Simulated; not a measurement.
VH2:

```
V H
1.0
     0.00000    2.13550    2.13550
     2.13550    0.00000    2.13550
     2.13550    2.13550    0.00000
V H
1 2
Direct
  0.00000 0.00000 0.00000
  0.75000 0.75000 0.75000
  0.25000 0.25000 0.25000
```

| Item | Value |
| --- | --- |
| Program | unnamed code |
| Task | single point |
| Functional | PBE |
| Potentials or basis | built-in PAW |
| Cutoff | 420 eV (not typed: the program's choice for these potentials) |
| k mesh | 11 × 11 × 11 |
| Occupations | fermi-dirac, width 0.05 eV |
| Spin | collinear spin, ferromagnetic start |
| Starting moments | [2.0, 0.0, 0.0] μB |

On this cell: pressure -6.9 GPa; largest force zero by symmetry; net moment 0.00 μB per cell; band gap on the k mesh none (metal or under the smearing width).

The same run follows on a disturbed copy (atoms moved at random, drawn with an rms of 0.05 Å):

```
V H
1.0
     0.00000    2.13550    2.13550
     2.13550    0.00000    2.13550
     2.13550    2.13550    0.00000
V H
1 2
Direct
  0.99097 0.98684 0.02049
  0.74681 0.73835 0.75060
  0.23317 0.26254 0.25542
```

**Question.** What changes?

**Answer.** The energy (extrapolated to zero smearing) moves by +6.0 meV/atom; pressure -6.6 GPa; largest force 0.444 eV/Å; net moment 0.00 μB per cell; band gap on the k mesh none (metal or under the smearing width).

Forces on the atoms (eV/Å):
```
V   -0.043 -0.354  0.265
H    0.232  0.115 -0.062
H   -0.190  0.239 -0.203
```

Stress tensor (GPa, compression positive):
```
-6.59 -0.66  0.58
-0.66 -6.67 -2.06
 0.58 -2.06 -6.60
```

Caveats: the starting moments weren't kept.

Of two timed runs behind this (PBE single point; inputs of 3 atoms), the shorter took 1.9 s of wall time and the longer 22 s, on 2 threads of Arm Neoverse V2. Launch command: `dft run input.yaml --threads 2 --pin off --max-ram 5120MiB --backend cpu --events-out ev --progress --plain --runs-dir out`. The hosts were shared, so the times are rough. The program was a development build.
